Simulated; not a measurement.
# NiO (Fm-3m): notebook

One crystal, NiO, is run at these levels: PBE, PBEsol; tasks: single point, equation of state, band structure.

Everything below comes from runs of the program. Logs are shortened: lines on timing, memory, paths and dates and some standing lists are left out, and cuts for length are marked.

### Step 1. The crystal as given

The structure is cubic, space group Fm-3m (No. 225). Conventional cell: a = 4.172 Å, b = 4.172 Å, c = 4.172 Å, α = 90.00°, β = 90.00°, γ = 90.00°. Around Ni (site symmetry m-3m) lie 6 O at 2.09 Å. O (site symmetry m-3m) is surrounded by 6 Ni at 2.09 Å.

### Step 2. Single point, PBE, collinear spin, ferromagnetic start, 8.53 Å³/atom (volume scaled by 0.94)

The input, input.yaml:

```yaml
crystal:
  lattice:
    - [0.0, 2.0433202721, 2.0433202721]
    - [2.0433202721, 0.0, 2.0433202721]
    - [2.0433202721, 2.0433202721, 0.0]
  atoms:
    - { symbol: Ni, position: [0.0, 0.0, 0.0], spin: 1.0 }
    - { symbol: O, position: [0.5, 0.5, 0.5] }
hamiltonian:
  xc: pbe
  pseudopotentials: { kind: paw, core: large }
magnetization:
  spin_polarized: true
kpoints:
  mp_grid: { grid: [11, 11, 11] }
scf:
  occupations: { method: fermi_dirac, width: 0.05 }
output:
  forces: true
  stress: true
  eigenvalues: true
```

Potentials or basis: built-in PAW.

Launch:

```bash
dft run input.yaml --threads 2 --pin off --max-ram 5120MiB --backend cpu --events-out ev --progress --plain --runs-dir out
```

The log of the run:

```text
Warning: of Ni the run reads no dataset of the core that `hamiltonian.pseudopotentials.core` asks for: this build lists none beside the file that it uses, or the input names that file
Warning: RAYON_NUM_THREADS=2 ignored (pool sized by the plan → 2); use --threads N
Engine: dft, aarch64-unknown-linux-gnu
Pseudopotentials: kind: paw
Pseudopotential: Ni, paw, valence charge 18, recommended cutoff 420 eV (normal), Ni.paw
Pseudopotential: O, paw, valence charge 6, recommended cutoff 420 eV (normal), O.paw
Functional definition: PBE
  parameter kappa = 0.804
  parameter beta = 0.06672455060314922
  exchange = pbe_x(kappa = kappa, mu = beta*pi^2/3)
  correlation = pbe_c(beta = beta)
Crystal: 2 atoms, lattice volume = 17.062 Å³
Basis set: ecut = 420 eV, 331 PW (Γ), exchange–correlation on 40×40×40 points (8 copies of the dense FFT grid, shifted against one another)
Bands: 17, of which v1, the nominal top of the filled ones, is band 12 counted from 1 (11 counted from 0)
Symmetry: 48 space group operations
Space group: Fm-3m (ITA 225), of the structure as read, at distance tolerance 2.6e-5 Å
Magnetic group: BNS 225.116 (UNI 1618), of the structure as read, at distance tolerance 2.6e-5 Å
k-points: 56 of 1331
Non-local potential: Ni, projectors of the file, l = 0: 3, l = 1: 2, l = 2: 3, l = 3: 1
Non-local potential: O, projectors of the file, l = 0: 2, l = 1: 2, l = 2: 1
PAW form: soft (Blöchl's): semilocal exchange-correlation on the pseudo side does not see the compensation charge
PAW one-centre angular grid: Ni, 590 points (default); XC on 64 Gauss nodes
PAW one-centre angular grid: O, 110 points (default); XC on 64 Gauss nodes
Initial density: superposition of atomic densities (chi_scale 0.1, normalization cell, long waves kept (reshape's long-wave potential 0.00 eV rms))
Starting moments: Σ|m| = 1 μB on 1 of 2 sites
Initial wavefunctions: pseudopotential atomic-orbital guess
Functional: x = pbe(κ = 0.804, μ = 0.2195149727645171), c = pbe(β = 0.06672455060314922)
SCF iter   1: F=—  HF=-6404.173132 eV  |F-HF|=—  |Δ(HF+E_count)|=         —  Δρ=1.98e-1 (↑6.63e-2 ↓1.98e-1)  dr2=7.27e0  dr2_m=9.50e-1  M=0.306 μB ∫|m|=0.307 μB  β_m=0.30  ethr=3.10e-3  ⟨swp⟩=5.5  Hψ=8332  notcnv=0
Mixer restart at iter 1: flushing history
preconditioner: auto → none  [metal: Δε(μ)=0.036 eV  Ē_g=14.645 eV  σ=0.050 eV  W_gap=0.18  n_scr=8 (ndim 8)  ℏωp=36.0 eV  f_vac=0.000  D(μ)=1.60/eV (n_scr^D=14)  sad-step TF]
SCF iter   2: F=—  HF=-6404.863514 eV  |F-HF|=—  |Δ(HF+E_count)|=   6.90e-1  Δρ=8.58e-2 (↑3.12e-2 ↓8.58e-2)  dr2=9.70e-1  dr2_m=3.00e-1  M=0.413 μB ∫|m|=0.414 μB  β_m=0.38  ethr=3.10e-3  ⟨swp⟩=3.0  Hψ=4811  notcnv=0  defer=11
SCF iter   3: F=—  HF=-6405.377284 eV  |F-HF|=—  |Δ(HF+E_count)|=   5.14e-1  Δρ=4.39e-2 (↑1.68e-2 ↓4.39e-2)  dr2=3.06e-1  dr2_m=7.69e-2  M=0.421 μB ∫|m|=0.422 μB  β_m=0.54  ethr=3.10e-3  ⟨swp⟩=2.0  Hψ=3297  notcnv=0  defer=7
SCF iter   4: F=—  HF=-6405.543801 eV  |F-HF|=—  |Δ(HF+E_count)|=   1.67e-1  Δρ=1.62e-2 (↑7.32e-3 ↓1.62e-2)  dr2=3.21e-2  dr2_m=1.10e-2  M=0.498 μB ∫|m|=0.499 μB  β_m=0.59  ethr=1.28e-3  ⟨swp⟩=2.5  Hψ=3082  notcnv=0  defer=7
SCF iter   5: F=—  HF=-6405.740277 eV  |F-HF|=—  |Δ(HF+E_count)|=         —  Δρ=8.85e-2 (↑7.67e-2 ↓8.85e-2)  dr2=2.76e-2  dr2_m=1.06e0  M=1.225 μB ∫|m|=1.226 μB  β_m=1.00  ethr=1.34e-4  ⟨swp⟩=2.0  Hψ=3317  notcnv=0  defer=8
Mixer restart at iter 5: flushing history
SCF iter   6: F=—  HF=-6405.620704 eV  |F-HF|=—  |Δ(HF+E_count)|=         —  Δρ=2.28e-2 (↑2.28e-2 ↓1.42e-2)  dr2=1.22e-1  dr2_m=1.20e-2  M=1.288 μB ∫|m|=1.290 μB  β_m=0.59  ethr=2.08e-4  ⟨swp⟩=3.2  Hψ=4190  notcnv=0  defer=8
Mixer restart at iter 6: flushing history
SCF iter   7: F=—  HF=-6405.654777 eV  |F-HF|=—  |Δ(HF+E_count)|=   3.41e-2  Δρ=4.44e-2 (↑1.33e-2 ↓4.44e-2)  dr2=2.63e-1  dr2_m=7.31e-2  M=1.446 μB ∫|m|=1.449 μB  β_m=0.36  ethr=2.08e-4  ⟨swp⟩=3.0  Hψ=5151  notcnv=0  defer=22  recentre
SCF iter   8: F=—  HF=-6405.593159 eV  |F-HF|=—  |Δ(HF+E_count)|=   6.16e-2  Δρ=1.33e-2 (↑1.33e-2 ↓6.78e-3)  dr2=1.17e-2  dr2_m=1.28e-2  M=1.347 μB ∫|m|=1.350 μB  β_m=0.35  ethr=2.08e-4  ⟨swp⟩=3.0  Hψ=5007  notcnv=0  defer=23
SCF iter   9: F=—  HF=-6405.590706 eV  |F-HF|=—  |Δ(HF+E_count)|=   2.45e-3  Δρ=8.42e-3 (↑7.36e-3 ↓8.42e-3)  dr2=1.13e-3  dr2_m=9.35e-3  M=1.403 μB ∫|m|=1.406 μB  β_m=0.51  ethr=4.87e-5  ⟨swp⟩=2.4  Hψ=3147  notcnv=0  defer=23
SCF iter  10: F=—  HF=-6405.591155 eV  |F-HF|=—  |Δ(HF+E_count)|=   4.49e-4  Δρ=2.74e-3 (↑2.74e-3 ↓2.53e-3)  dr2=9.70e-6  dr2_m=1.08e-3  M=1.486 μB ∫|m|=1.491 μB  β_m=0.76  ethr=4.71e-6  ⟨swp⟩=2.5  Hψ=3474  notcnv=0  defer=23
SCF iter  11: F=—  HF=-6405.591151 eV  |F-HF|=—  |Δ(HF+E_count)|=   4.21e-6  Δρ=1.16e-3 (↑8.14e-4 ↓1.16e-3)  dr2=1.92e-5  dr2_m=1.50e-4  M=1.512 μB ∫|m|=1.518 μB  β_m=0.82  ethr=4.04e-8  ⟨swp⟩=3.1  Hψ=3705  notcnv=0  defer=23
SCF iter  12: F=—  HF=-6405.591155 eV  |F-HF|=—  |Δ(HF+E_count)|=   4.79e-6  Δρ=2.08e-4 (↑2.08e-4 ↓2.07e-4)  dr2=5.71e-7  dr2_m=6.58e-6  M=1.506 μB ∫|m|=1.512 μB  β_m=0.91  ethr=4.04e-8  ⟨swp⟩=2.0  Hψ=3223  notcnv=0  defer=23
SCF iter  13: F=—  HF=-6405.591201 eV  |F-HF|=—  |Δ(HF+E_count)|=   4.58e-5  Δρ=6.26e-5 (↑5.52e-5 ↓6.26e-5)  dr2=9.65e-8  dr2_m=5.19e-7  M=1.507 μB ∫|m|=1.512 μB  β_m=0.95  ethr=2.38e-9  ⟨swp⟩=2.1  Hψ=2874  notcnv=0  defer=23
SCF iter  14: F=—  HF=-6405.591201 eV  |F-HF|=—  |Δ(HF+E_count)|=   5.29e-9  Δρ=1.52e-5 (↑1.52e-5 ↓1.52e-5)  dr2=3.76e-10  dr2_m=3.59e-8  M=1.507 μB ∫|m|=1.513 μB  β_m=0.97  ethr=4.02e-10  ⟨swp⟩=2.0  Hψ=2806  notcnv=0  defer=23
SCF iter  15: F=-6405.591201 eV  HF=-6405.591201 eV  |F-HF|=8.81e-10  |Δ(HF+E_count)|=   4.03e-9  Δρ=3.69e-6 (↑2.09e-6 ↓3.69e-6)  dr2=1.19e-9  dr2_m=1.10e-9  M=1.507 μB ∫|m|=1.513 μB  ethr=1.57e-12  ⟨swp⟩=2.1  Hψ=6176  notcnv=0
SCF 1 converged in 15 iterations: F = -6405.591201 eV  dr2 = 1.19e-9
SCF converged after 15 iterations
Magnetization: 1.5071 μB (12.7536 up, 11.2464 down)
Absolute magnetization: 1.5122 μB (∫|ρ↑−ρ↓|, with the PAW one-centre terms)
Spin contamination: 0.0077 ħ² per cell (⟨S²⟩ above its minimum at these occupations)
Per-site moments (μB) at R_I (Å): [(1.2265350148007261, 0.8428696122412499), (0.22793086462905982, 0.8428696122412499)]
Free energy (F): -6405.591201 eV
Harris-Foulkes:  -6405.591201 eV  (|F-HF|=8.81e-10)
Internal energy: -6405.579666 eV  (E = F + TS)
E sigma→0 (E₀):  -6405.585434 eV
Entropy (-TS):   -0.011535 eV (-5.768 meV/atom)
Fermi energy:    15.965908 eV
--- Per-component energies (eV) ---
  E_band       = -296.643573
  E_kinetic    = 454.883915
  E_local      = -3888.364440  (includes V_loc(G=0)·N_el)
  E_nonlocal   = 693.329600
  E_hartree    = 1606.567657
  E_xc         = -156.876080
  E_vxc        = -201.338959  (∫ρ·V_xc dr)
  E_paw        = -1792.496781  (= ΣΔE_a)
  E_vpaw       = -568.290610  (= ΣTr[D̂ρ^β])
  E_aug_tail   = 0.003112  (compensation charges beyond the density's cutoff)
  E_ewald      = -3322.626649
  E_smearing   = -0.011535  (= −TS)
  E_closure    = -0.000000  (closes the sum)
  Σ components = -6405.591201   (vs F -6405.591201, Δ=0.00e0)
--- Forces (eV/Å), atoms counted from 1 ---
  atom   1  Ni    -0.00000000     0.00000000    -0.00000000
  atom   2  O      0.00000000     0.00000000     0.00000000
  max |Σ_I F_I| component: 1.01e-29 eV/Å
--- Stress (GPa, compression-positive) ---
       18.613226       0.000000      -0.000000
        0.000000      18.613226       0.000000
       -0.000000       0.000000      18.613226
  P = ⅓ Tr σ = 18.6132 GPa (186.132 kbar)
--- Band table (eV; the first three rows and the last of 112) ---
  k-point 0 ↑: bands = ["-88.4017", "-48.7859", "-48.7859", "-48.7859", "-5.2290", "12.5033", "12.5033", "12.5033", "12.8404", "12.8404", "13.1680", "13.1680", "13.1680", "17.7111", "33.7868", "35.1816", "35.1816"]
  k-point 1 ↑: bands = ["-88.4014", "-48.7892", "-48.7864", "-48.7864", "-5.1236", "11.6778", "11.7397", "11.7397", "13.1835", "13.1835", "13.4478", "13.6904", "13.6904", "18.2847", "32.0817", "34.9249", "34.9249"]
  k-point 2 ↑: bands = ["-88.4005", "-48.7981", "-48.7875", "-48.7875", "-4.8275", "10.2657", "10.9242", "10.9242", "13.3670", "13.3670", "13.7149", "14.6028", "14.6028", "19.5031", "29.8273", "33.8341", "33.8341"]
  k-point 55 ↓: bands = ["-86.8116", "-47.2711", "-47.2690", "-47.2568", "-3.0772", "9.3244", "9.3816", "10.2644", "14.5721", "14.8035", "15.1464", "16.1083", "16.8546", "25.3190", "26.8832", "27.0523", "30.5837"]
```

Wall time 2.2 s (2 threads of Arm Neoverse V1, shared host); peak memory 0.29 GiB.

What came out:

```yaml
Free_energy: -6405.5912 eV
Pressure: 18.6 GPa
Band_gap_on_the_k_mesh: none (metal or under the smearing width)
Net_moment: 1.51 μB per cell
Absolute_moment: 1.51 μB per cell
Site_moments: Ni +1.23; O +0.23 μB
```

Caveat: the pressure holds a Pulay correction of +0.8 GPa for the finite cutoff; a cell with one magnetic atom can't hold antiferromagnetic order, which such compounds often take; semilocal functionals often make such compounds metallic where correlation or magnetic order opens a gap, which also shifts bond lengths.

### Step 3. Single point, PBE, collinear spin, ferromagnetic start, 8.71 Å³/atom (volume scaled by 0.96)

input.yaml: that of step 2 with these lines changed.

```diff
@@ -2,5 +2,5 @@
   lattice:
-    - [0.0, 2.0433202721, 2.0433202721]
-    - [2.0433202721, 0.0, 2.0433202721]
-    - [2.0433202721, 2.0433202721, 0.0]
+    - [0.0, 2.0577103256, 2.0577103256]
+    - [2.0577103256, 0.0, 2.0577103256]
+    - [2.0577103256, 2.0577103256, 0.0]
   atoms:
```

Potentials or basis: built-in PAW.

Launch:

```bash
dft run input.yaml --threads 2 --pin off --max-ram 5120MiB --backend cpu --events-out ev --progress --plain --runs-dir out
```

It took 2.2 s on 2 threads of Arm Neoverse V1, shared host; peak memory 0.29 GiB.

Results (log left out):

```
Free energy            : -6405.6278 eV
Pressure               : 13.6 GPa
Band gap on the k mesh : none (metal or under the smearing width)
Net moment             : 1.57 μB per cell
Absolute moment        : 1.58 μB per cell
Site moments           : Ni +1.28; O +0.24 μB
```

Caveat: the pressure holds a Pulay correction of +0.8 GPa for the finite cutoff; a cell with one magnetic atom can't hold antiferromagnetic order, which such compounds often take; semilocal functionals often make such compounds metallic where correlation or magnetic order opens a gap, which also shifts bond lengths.

(Continued in part 2 of 2.)
